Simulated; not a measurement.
PbI2

Level of theory: DFT, PBE, scalar-relativistic, no spin polarisation; plane waves to 420 eV with PAW datasets, Γ-centred 8×8×2 mesh, 0.05 eV Gaussian smearing; PAW files: the program's generated set soft_2.

```cif
data_structure
_symmetry_space_group_name_H-M 'P6_3mc'
_symmetry_Int_Tables_number 186
_cell_length_a 4.6739
_cell_length_b 4.6739
_cell_length_c 15.7136
_cell_angle_alpha 90.000
_cell_angle_beta 90.000
_cell_angle_gamma 120.000
_cell_volume 297.27
loop_
_atom_site_label
_atom_site_type_symbol
_atom_site_symmetry_multiplicity
_atom_site_Wyckoff_symbol
_atom_site_fract_x
_atom_site_fract_y
_atom_site_fract_z
_atom_site_occupancy
Pb1 Pb 2 b 0.33333 0.66667 0.00000 1
I1 I 2 b 0.33333 0.66667 0.38166 1
I2 I 2 a 0.00000 0.00000 0.61833 1
```

The chain of runs began from a cell as deposited in COD, expanded in volume. The relaxation kept the space group but changed the cell's proportions, one axis by 6 % at equal volume, so the results may not describe the measured structure. The database's entry of this formula in the relaxed cell's space group, P6_3mc, has axes of 4.557 × 4.557 × 13.958 Å and 41.84 Å³/atom (1963), the relaxed one 4.674 × 4.674 × 15.714 Å and 49.55.

The cell is relaxed to zero pressure at this level.

The run used a cell of 6 atoms; the mesh refers to it.

```yaml
Volume: 49.55 Å³/atom
Bader_charges: Pb 0.95; I -0.48 e
Formation_energy_from_the_elements_0_K_uncorrected: -0.67 eV/atom
Elastically_stable: barely (least eigenvalue 0.4 GPa), so the shear moduli are uncertain
```

**Question.** Fill in the Poisson's ratio (PBE).

**Answer.** 0.26.

**Question.** Estimate the band gap at this level of theory (PBE).

**Answer.** 2.45 eV.

Shannon's ionic radii give a check on the bond lengths: Pb²⁺ with 6 neighbours 1.19 Å + I⁻ 2.20 Å (six-fold value) = 3.39 Å against a computed mean of 3.28 Å. The largest miss is -3 %; bonds shorter than the sum are usual where the bond is partly covalent, as with large, soft anions.

Within 0.6 eV of the edges the projected states are 93 % I 5p at the top of the valence band and 82 % Pb 6p at the bottom of the conduction band. Crossing the gap moves an electron from the anion's filled p shell to the metal's empty orbitals, as in polar semiconductors.

For elements this heavy, spin–orbit coupling would shift levels and gaps; it isn't included here. The structure is layered, and this functional has no dispersion term, so the layers' spacing is poorly fixed, often too long, and so is what hangs on it.

Wall time of the runs with 6 atoms in the input, where recorded: PBE fixed-volume relaxation (7 runs), 17 to 29 s each; PBE single point, 50 s; PBE elastic-constant run, 3.9 min. They ran on 4 threads of Intel Xeon Platinum 8488C (Sapphire Rapids). Launch command: `dft run input.yaml --threads 4 --pin off --max-ram 7168MiB --backend cpu --events-out ev --progress --plain --runs-dir out`. This isn't a like-for-like benchmark. The hosts were shared, so the times are rough. The program was a development build.
